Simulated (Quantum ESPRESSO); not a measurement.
The system is ScF3.

```
CELL_PARAMETERS angstrom
4.01245 0.00000 0.00000
0.00000 4.01245 0.00000
0.00000 0.00000 4.01245
ATOMIC_POSITIONS crystal
Sc 0.00000 0.00000 0.00000
F 0.00000 0.00000 0.50000
F 0.00000 0.50000 0.00000
F 0.50000 0.00000 0.00000
```

| Item | Value |
| --- | --- |
| Program | Quantum ESPRESSO 7.5 |
| Task | phonons |
| Functional | LDA |
| Potentials or basis | GBRV 1.5 LDA |
| Cutoff | 612 eV |
| Density cutoff | 4898 eV |
| k mesh | 4 × 4 × 4, shifted |
| Occupations | fermi-dirac, width 0.05 eV |
| Spin | no spin polarisation |
| Form of the LDA correlation | PZ81 |
| Mixing beta | 0.5 |
| Most SCF iterations | 120 |
| SCF threshold | 8e-10 Ry |

The cell and the atoms were relaxed first, to 15.67 Å³/atom (a = 3.973 Å, b = 3.973 Å, c = 3.973 Å, α = 90.00°, β = 90.00°, γ = 90.00°), and the response was taken there.

The first run showed a gap, so the response started from a second, tighter run with fixed occupations.

Task: Which infrared line is the strongest?

Result: The T1u mode at 492 cm⁻¹, with 42.2 (D/Å)²/amu summed over its components.

Optical modes at Γ, degenerate ones joined, polar ones without the macroscopic field:
| cm⁻¹ | components | symmetry | active in | IR intensity, summed ((D/Å)²/amu) |
| --- | --- | --- | --- | --- |
| 126 | 3 | T2u | silent | 0.00 |
| 190 | 3 | T1u | IR | 11.13 |
| 492 | 3 | T1u | IR | 42.20 |

Zone-centre frequencies without and with the macroscopic field along z (cm⁻¹):
|  | optical modes in rising order |
| --- | --- |
| without | 126 126 126 190 190 190 492 492 492 |
| with the field | 126 126 126 190 190 249 492 492 696 |

Born effective charge tensors (e):
atom 1, Sc
```
3.97 0.00 0.00
0.00 3.97 0.00
0.00 0.00 3.97
```
atom 2, F
```
-0.64  0.00  0.00
 0.00 -0.64  0.00
 0.00  0.00 -2.67
```
atom 3, F
```
-0.64  0.00  0.00
 0.00 -2.67  0.00
 0.00  0.00 -0.64
```
atom 4, F
```
-2.67  0.00  0.00
 0.00 -0.64  0.00
 0.00  0.00 -0.64
```

Electronic dielectric tensor:
```
2.26 0.00 0.00
0.00 2.26 0.00
0.00 0.00 2.26
```

Static dielectric tensor, electrons and zone-centre modes:
```
7.73 0.00 0.00
0.00 7.73 0.00
0.00 0.00 7.73
```

Time and hardware: the LDA phonon run behind this needed 7.6 min on one thread of Intel Xeon at 2.5 GHz (Skylake/Cascade Lake). The host was shared with other jobs, which can slow a run.
